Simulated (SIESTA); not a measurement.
Crystal: GaP.

```
Ga P
1.0
     3.84172    0.00000    0.00000
    -1.92086    3.32703    0.00000
     0.00000    0.00000    6.33293
Ga P
2 2
Direct
  0.33333 0.66667 0.00005
  0.66667 0.33333 0.50005
  0.33333 0.66667 0.37395
  0.66667 0.33333 0.87395
```

Measurements of this composition are mostly on another form, of space group No. 216.

Base run:

| Item | Value |
| --- | --- |
| Program | SIESTA 5.4.2 |
| Functional | APBE |
| Potentials or basis | PseudoDojo 0.4 standard (PBE files) |
| Basis | DZP (energy shift 0.002 Ry; radii capped at 9.5 bohr) |
| Grid cutoff | 800 Ry |
| Energy shift | 0.002 Ry |
| k mesh | 8 × 8 × 4 |
| Occupations | fermi-dirac, width 0.05 eV |
| Spin | no spin polarisation |

Its results: band gap on the k mesh 1.34 eV, direct; pressure 4.6 GPa; largest force 0.017 eV/Å.

Question: The run is repeated on the same cell with these changes: functional from APBE to PBE-libxc. What comes out?

Answer: Band gap on the k mesh 1.30 eV, direct; pressure 3.8 GPa; largest force 0.017 eV/Å.

Caveats: semicore shells carry a single zeta, which can move pressures by several GPa and volumes by a few percent; the basis of atomic orbitals isn't converged, which shifts pressures, moduli and gaps; the potentials were made for another functional, which shifts forces and pressure (some runs).

Wall times with 4 atoms in the input: PBE-libxc band structure, 2.6 min; APBE band structure, 2.6 min. They ran on one thread of Arm Neoverse V1. Launch command of the longer: `siesta < GaP.fdf > GaP.out 2>&1`. Each time covers all that its run computed. The hosts were shared, so the times are rough.
